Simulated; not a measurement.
Runs of the program on SnS. The structure is orthorhombic, space group Pnma (No. 62). Conventional cell: a = 11.200 Å, b = 3.987 Å, c = 4.334 Å, α = 90.00°, β = 90.00°, γ = 90.00°. Sn (site symmetry m) is surrounded by 3 S at 2.63 to 2.67 Å. Around S (site symmetry m) lie 3 Sn at 2.63 to 2.67 Å.

```csv
task,level,potentials or basis,cell,k mesh,cutoff (eV),points for each segment of the path,gap on the mesh (eV),pressure (GPa),relaxed volume (Å³/atom),largest force (eV/Å)
band structure,PBE,PseudoDojo standard (PBE files),as given,3 × 7 × 6,980,10,0.95,2.3,-,0.14
single point,PBE,built-in PAW,as given,4 × 9 × 9,420,-,(a),2.3,-,0.13
relaxation of cell and atoms,BPBE,built-in PAW,relaxed,3 × 7 × 6,420,-,1.16,0.0,(c),0.01
relaxation of cell and atoms,BLYP+D4,built-in PAW,relaxed,3 × 7 × 6,420,-,1.30,0.0,(b),-
```

Alike in all rows: no spin polarisation; smearing fermi-dirac 0.05 eV.

Question: Fill in the values left out.

Answer: (a) 0.77; (b) 26.02; (c) 25.54.

Caveats: spin-orbit coupling is left out, which moves the levels of the heavy elements; odd divisions of the mesh miss points on the zone boundary, where band edges often lie, so the gap on the mesh can be too wide (some runs); the plane-wave basis is chosen anew once the cell has moved, so the energies of steps on either side of that aren't comparable (some runs); the PAW data sets come from PBE, with cores solved anew for the run's functional, which leaves a small shift of forces and pressure (some runs); the k mesh misses the band edges, so the gap on the mesh is wider than the one along the path (some runs).

A k mesh can miss the band edges, and the runs leave out spin-orbit coupling on Sn.

Wall-clock times with 8 atoms in the input: PBE single point, 24 s; BPBE cell relaxation, 82 s; BLYP+D4 cell relaxation, 91 s; PBE band structure, 1.9 min. They ran on 2 threads of Arm Neoverse V1. Launch command: `dft run input.yaml --threads 2 --pin off --max-ram 5120MiB --backend cpu --events-out ev --progress --plain --runs-dir out`. The times give a sense of scale, and aren't a controlled comparison. The hosts were shared, so the times are rough. The program was a development build.
